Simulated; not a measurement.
A run of the program:

Contents of run.py:

```python
import json

import ase.io
import numpy as np

import dft as az

atoms = ase.io.read("RbCl.cif")
atoms.info.pop("occupancy", None)
atoms.set_initial_magnetic_moments([[0.289, 0.289, 0.289], [0.0, 0.0, 0.0]])

calculation = (
    az.Crystal.from_ase(atoms)
    .calculation()
    .kpoints(9, 9, 9)
    .functional("pbe")
    .pseudopotentials(kind="paw", source="dft")
    .spin("noncollinear", soc=False)
    .scf(extra_bands=6, lower_state_search="off")
    .occupations(method="methfessel_paxton", width=0.01)
    .band_structure(path=(((0.0, 0.0, 0.0), (0.0, 0.5, 0.0), (0.5, 0.5, 0.0), (0.0, 0.0, 0.0), (0.5, 0.5, 0.5),
        (0.0, 0.5, 0.0)), ((0.5, 0.5, 0.0), (0.5, 0.5, 0.5))), intervals=14)
    .forces()
    .stress()
    .band_table(publish=True)
)
outcome = calculation.run(threads=2, events_out="events.jsonl")

report = outcome.report
for line in open("events.jsonl"):
    event = json.loads(line)
    if event["event"] == "scf_iter":
        d = event["data"]
        print(f"SCF {d['iter']:3d}  HF = {d['harris_foulkes_ev']:.6f} eV  dr2 = {d['dr2_ev']:.2e} eV")
    elif event["event"] in ("relax_step", "md_step"):
        d = event["data"]
        print(f"{event['event']} {d['step']:3d}  E = {d['lagrangian_ev']:.6f} eV")
np.set_printoptions(precision=5, suppress=True, linewidth=110)
print("converged:", report["converged"], "after", report["n_iterations"], "iterations")
print(f"free energy {report['free_energy_ev']:.6f} eV, Fermi level {report['fermi_energy_ev']:.4f} eV")
for key in ("band_edges_ev", "magnetization_mub", "site_moments_mub", "site_moments_nc_mub", "forces_ev_ang",
                "stress_gpa"):
    if report.get(key) is not None:
        print(key, np.array(report[key]), sep="\n")
```

RbCl.cif

```cif
data_RbCl
_cell_length_a 3.93597051
_cell_length_b 3.93597051
_cell_length_c 3.93597051
_cell_angle_alpha 90.00000000
_cell_angle_beta 90.00000000
_cell_angle_gamma 90.00000000
_space_group_name_H-M_alt 'P1'
_space_group_name_Hall 'P 1'
_space_group_IT_number 1
loop_
_space_group_symop_operation_xyz
'x,y,z'
loop_
_atom_site_label
_atom_site_type_symbol
_atom_site_symmetry_multiplicity
_atom_site_Wyckoff_symbol
_atom_site_fract_x
_atom_site_fract_y
_atom_site_fract_z
_atom_site_occupancy
Rb1 Rb 1 a 0.0000000000 0.0000000000 0.0000000000 1
Cl1 Cl 1 a 0.5000000000 0.5000000000 0.5000000000 1
```

Potentials or basis: built-in PAW earlier set.

Run with:

```sh
$ python run.py
```

Hardware: 2 threads of Arm Neoverse N1 (shared host).

Task: Estimate the wall time of this run.

Result: Wall time 54 s on 2 threads of Arm Neoverse N1 (shared host), peak memory 0.67 GiB. Counts: scf iterations 12, plane waves 2325, k points 35, bands 22, engine runs 1.
